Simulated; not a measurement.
SnSb (Stistaite):

```xyz
2
Lattice="2.1534 1.2433 3.5737 -2.1534 1.2433 3.5737 0.0000 -2.4865 3.5737" Properties=species:S:1:pos:R:3 pbc="T T T"
Sb    0.0000    0.0000    5.3606
Sn    0.0000    0.0000    0.0000
```

```yaml
Program: an electronic-structure code
Task: relaxation of cell and atoms
Functional: RPBE
Potentials_or_basis: built-in PAW
Cutoff: "420 eV (not typed: the program's choice for these potentials)"
k_mesh: 8 × 8 × 8
Occupations: fermi-dirac, width 0.05 eV
Spin: no spin polarisation
```

At the start: volume 28.70 Å³/atom.

Task: How do energy, volume and symmetry change on relaxing?

Result: It ends after 5 steps and the volume is 30.50 Å³/atom (+6.3 %); space group Fm-3m (No. 225, to 0.05 Å).

Step by step:
| step | energy change (eV) | largest force (eV/Å) | volume (Å³) |
| --- | --- | --- | --- |
| 1 | 0.0000 | 0.0000 | 57.41 |
| 2 | -0.0270 | 0.0000 | 62.75 |
| 3 | -0.0340 | 0.0000 | 61.19 |
| 4 | -0.0342 | 0.0000 | 61.00 |
| 5 | -0.0349 | 0.0000 | 61.00 |

Final structure:
```
Sb Sn
1.0
     2.20931    1.27555    3.60769
    -2.20931    1.27555    3.60769
     0.00000   -2.55110    3.60769
Sb Sn
1 1
Direct
  0.50000 0.50000 0.50000
  0.00000 0.00000 0.00000
```

Caveat: the plane-wave basis is chosen anew once the cell has moved, so the energies of steps on either side of that aren't comparable; the PAW data sets come from PBE, with cores solved anew for the run's functional, which leaves a small shift of forces and pressure.

Run time: the RPBE cell relaxation behind this (2 atoms in its input) took 13 s (wall time) on 2 threads of Intel Xeon at 2.7 GHz, with a peak memory of 0.43 GiB. Command: `dft run input.yaml --threads 2 --pin off --max-ram 5632MiB --backend cpu --events-out ev --progress --plain --runs-dir out`. The host was shared, and the program was a development build.
